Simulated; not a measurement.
# What DFT gives for K$_{2}$CO$_{3}$

```xyz
12
Lattice="5.7326 0.0000 0.0000 2.8663 -5.0103 0.0000 0.8394 0.0000 -7.0394" Properties=species:S:1:pos:R:3 pbc="T T T"
O     3.0761   -2.9862   -1.7598
O     6.3621   -2.0242   -5.2795
K     3.4958   -1.6835   -5.2795
K     5.9425   -3.3269   -1.7598
O     4.1326   -1.0522   -2.0625
O     2.0197   -1.0522   -1.4571
O     5.3057   -3.9582   -4.9768
O     7.4186   -3.9582   -5.5822
K     0.4197    0.0000   -3.5197
K     0.0000    0.0000    0.0000
C     3.0761   -1.6735   -1.7598
C     6.3621   -3.3369   -5.2795
```

The numbers come from plane-wave PAW DFT: r2SCAN, no spin polarisation, 500 eV, 5×5×4 Γ-centred k points, gaussian occupations (width 0.1372 eV). Nothing was relaxed.

**Band edges.** Within 0.7 eV of the edges, the states project mainly on O p (98 %) below the gap and on K s (71 %) and O s (13 %) above it.
**Stress.** The pressure is 0.2 GPa (compression positive), so with the atoms held at these fractions the cell is close to zero pressure; the forces are large, so a full relaxation may end otherwise. The principal stresses -2.1, -0.5, 3.3 GPa differ, so its shape would change too.
**Electronic structure.** The gap is 3.99 eV, direct at the points sampled.
**Formation energy.** -1.89 eV an atom against the elements' usual phases (free molecules for gases, crystals otherwise, with no correction for O₂ or N₂), so it is bound against them; other compounds may still compete. Relaxing would lower it.
**Forces.** The largest is on C11 (and as large on other atoms): 1.85 eV/Å, components (0.00, -1.85, 0.00). It makes 119° with the line to a nearest neighbour, O5 at 1.26 Å.

Origin: a database entry at a rescaled volume. Caveats: atoms or cell far from equilibrium.

The run behind this (12 atoms in its input) took 49 s of wall time on one thread (processor not recorded). The program was a development build.
